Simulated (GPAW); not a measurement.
The system is B2W.

```xyz
3
Lattice="3.0200 0.0000 0.0000 -1.5100 2.6154 0.0000 0.0000 0.0000 3.0500" Properties=species:S:1:pos:R:3 pbc="T T T"
W     0.0000    0.0000    0.0000
B     1.5100    0.8718    1.5250
B     0.0000    1.7436    1.5250
```

| Property | Result |
| --- | --- |
| Program | GPAW 26.7.0 |
| Task | single point |
| Functional | PBEsol |
| Potentials or basis | PAW data sets generated in the run's folder for this functional |
| Cutoff | 800 eV |
| Basis | pw |
| k mesh | 10 × 10 × 9 |
| Occupations | fermi-dirac, width 0.05 eV |
| Spin | no spin polarisation |

On this cell: pressure 29.4 GPa; largest force under 0.003 eV/Å; band gap on the k mesh none (metal or under the smearing width).

The same run follows on a disturbed copy (atoms moved at random, drawn with an rms of 0.05 Å):

```
W B
1.0
     3.02000    0.00000    0.00000
    -1.51000    2.61540    0.00000
     0.00000    0.00000    3.05000
W B
1 2
Direct
  0.00077 0.00275 0.99415
  0.65802 0.32904 0.50565
  0.33901 0.68483 0.49488
```

Problem. What changes?

Solution. The energy (extrapolated to zero smearing) moves by +12.8 meV/atom; pressure 30.0 GPa; largest force 1.055 eV/Å; band gap on the k mesh none (metal or under the smearing width).

Forces in eV/Å, atoms in the order of the input:
```
W   -0.098  0.040  0.374
B    0.176  0.954 -0.415
B   -0.077 -0.994  0.041
```

Stress tensor (GPa, compression positive):
```
25.12  0.07 -0.17
 0.07 25.11 -0.12
-0.17 -0.12 39.71
```

Caveats: the pressure on the cell as given is tens of GPa (some runs).

Cost: of two timed runs behind this (PBEsol single point; inputs of 3 atoms), the shorter needed 23 s of wall time and the longer 2 min, on one thread of Arm Neoverse V2. The hosts were shared, so the times are rough.
